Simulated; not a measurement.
Runs of the program on MoPt. The structure is hexagonal, space group P-6m2 (No. 187). The conventional cell has a = 2.821 Å, b = 2.821 Å, c = 4.527 Å, α = 90.00°, β = 90.00°, γ = 120.00°. Pt (site symmetry -6m2) has 6 Mo at 2.79 Å and 6 Pt at 2.82 Å as nearest neighbours. Mo (site symmetry -6m2) is surrounded by 6 Pt at 2.79 Å and 6 Mo at 2.82 Å. The cell comes from a database or a generator and needn't be the stable form of this composition.

```tsv
task	level	potentials or basis	spin	k mesh	cutoff (eV)	smearing	basis error allowed	pressure (GPa)	V0 of scaled cells (Å³/atom)	B0 (GPa)
equation of state	LDA	all-electron LAPW, scalar-relativistic	off	11 × 11 × 6	-	fermi-dirac 0.05 eV	0.001 eV/atom	-	14.73	(b)
band structure	LDA	all-electron LAPW, scalar-relativistic	off	11 × 11 × 6	259	fermi-dirac 0.05 eV	0.001 eV/atom	-15.7	-	-
band structure	PBEsol	all-electron LAPW, relativistic spinors	SOC, no magnetisation	8 × 8 × 4	260	fermi-dirac 0.05 eV	0.001 eV/atom	-10.9	-	-
band structure	PBEsol	all-electron LAPW, scalar-relativistic	off	8 × 8 × 4	259	fermi-dirac 0.05 eV	0.001 eV/atom	-10.7	-	-
band structure	PBEsol	all-electron LAPW, scalar-relativistic	off	11 × 11 × 6	259	fermi-dirac 0.05 eV	0.001 eV/atom	-10.9	-	-
equation of state	PBEsol	all-electron LAPW, scalar-relativistic	off	11 × 11 × 6	-	fermi-dirac 0.05 eV	0.001 eV/atom	-	14.98	296
single point	PBEsol	all-electron LAPW, scalar-relativistic	off	11 × 11 × 6	259	gaussian 0.02 eV	0.001 eV/atom	-10.9	-	-
equation of state	PBEsol	all-electron LAPW, scalar-relativistic	off	11 × 11 × 6	-	fermi-dirac 0.05 eV	0.0005 eV/atom	-	14.98	(a)
```

Alike in all rows: cell as given.

Q: Fill in the values left out.

A: (a) 295; (b) 312.

Caveats: the cell was scaled at fixed shape and fractional positions, which overstates the stiffness of a crystal with free parameters, most of all of layers and chains (some runs); the k mesh is thin for a metal, which can move the energy by tens of meV per atom (some runs).

Not every run made on this cell is shown here.

Wall times with 2 atoms in the input: PBEsol band structure (2 runs), 32 to 64 s each; LDA band structure, 64 s; PBEsol single point, 90 s; PBEsol band structure with spin-orbit coupling, 4 min; PBEsol equation of state (2 runs), 5.8 to 11 min each; LDA equation of state, 13 min. They ran on one thread of various Arm Neoverse and Intel Xeon processors. This isn't a like-for-like benchmark. The hosts were shared, and the program was a development build.
